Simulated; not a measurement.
**GaN: the effect of functional**

GaN:

```
Ga N
1.0
     3.15866    0.00000    0.00000
    -1.57933    2.73548    0.00000
     0.00000    0.00000    5.13133
Ga N
2 2
Direct
  0.66667 0.33333 0.50000
  0.33333 0.66667 0.00000
  0.66667 0.33333 0.87500
  0.33333 0.66667 0.37500
```

The cell isn't the ideal one: volume scaled by 0.98.

Alike in all runs:

```yaml
Program: an electronic-structure code
Task: single point
Potentials_or_basis: all-electron LAPW, scalar-relativistic
Cutoff: 401 eV (chosen from the basis error)
Basis_error_allowed: 0.002 eV/atom
k_mesh: 10 × 10 × 5
Occupations: fermi-dirac, width 0.05 eV
Spin: no spin polarisation
```

```tsv
functional	gap on the mesh (eV)	pressure (GPa)	largest force (eV/Å)
LDA	?	?	?
PBEsol	2.06	5.1	0.14
r2SCAN	2.54	5.4	0.15
```

**Question.** What does the run with functional LDA give?

**Answer.** gap on the mesh 2.12 eV; pressure -0.4 GPa; largest force 0.13 eV/Å.

Timing: 3 timed runs behind this (inputs of 4 atoms) needed 22 to 28 s of wall time each, on 2 threads of Arm Neoverse V2. The hosts were shared, and the program was a development build.
